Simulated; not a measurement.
# What moves the field gradients of Na2SO4?

Cell of run 1: a structure deposited in the COD, atoms as given.

Space group Fddd:1 (No. 70); a = 5.8500, b = 9.7500, c = 12.2900 Å.

| site | Wyckoff | site symmetry | x | y | z |
| --- | --- | --- | --- | --- | --- |
| Na | 16f | .2. | 0.5000 | 0.6890 | 0.5000 |
| S | 8a | 222 | 0.0000 | 0.0000 | 0.0000 |
| O | 32h | 1 | 0.8530 | 0.9110 | 0.9310 |

One atom of each set is listed; the run and its k-mesh use a cell of 14 atoms with edges of 7.84, 6.81, 5.69 Å.

Relaxed positions (PBE, cell held):

Na (0.5000, 0.6842, 0.5000)
S (0.0000, 0.0000, 0.0000)
O (0.8524, 0.9094, 0.9313)

All runs are DFT with the program (plane waves and PAW, scalar-relativistic unless spin–orbit coupling is named, Γ-centred meshes, Fermi–Dirac smearing where given) in this cell.

Run 1: PBE, atoms as given; 420 eV, 5×5×5 k-points, smearing 0.02 eV.
Run 2: PBE, atoms relaxed; 420 eV, 5×5×5 k-points, smearing 0.02 eV.
Run 3: r2SCAN, at the relaxed atoms; 500 eV, 5×5×5 k-points, smearing 0.02 eV.
Run 4: LDA, at the relaxed atoms; 420 eV, 5×5×5 k-points, smearing 0.02 eV.

(1) What does each run give, and what moves the gradients most?

Answers

(1) 

```
run   Na V_zz (η)    S V_zz (η)    O V_zz (η)
  1  -1.16 (0.32)  -0.27 (0.63)  13.20 (0.09)
  2  -1.14 (0.61)   0.30 (0.63)  13.58 (0.10)
  3  -1.19 (0.64)   0.33 (0.40)  14.04 (0.10)
  4  -1.07 (0.62)   0.32 (0.62)  13.19 (0.11)
```

V_zz in 10²¹ V/m². Against run 1, the gradient tensors on these sites move by at most 0.59 in run 2 (O), 0.97 in run 3 (O), 0.51 in run 4 (O). Taken one at a time, the functional (between the two that differ most) moves the tensors on these sites by up to 0.85 (largest principal value of the change, on O), the positions of the atoms (as given or relaxed) by 0.59 (O). On some sites the largest principal value moves to another axis from run to run, and the sign of V_zz can flip with it.

In runs 1, 3, 4 the atoms aren't at the calculated equilibrium (largest force 0.50, 0.66, 0.59 eV/Å).

Timing: 4 timed runs behind this (inputs of 14 atoms) took 18 to 49 s of wall time each, on one thread of Arm Neoverse V2. Launch command: `dft run input.yaml --threads 1 --pin off --max-ram 2560MiB --backend cpu --events-out ev --progress --plain --runs-dir out`. The hosts were shared with other jobs. The program was a development build.
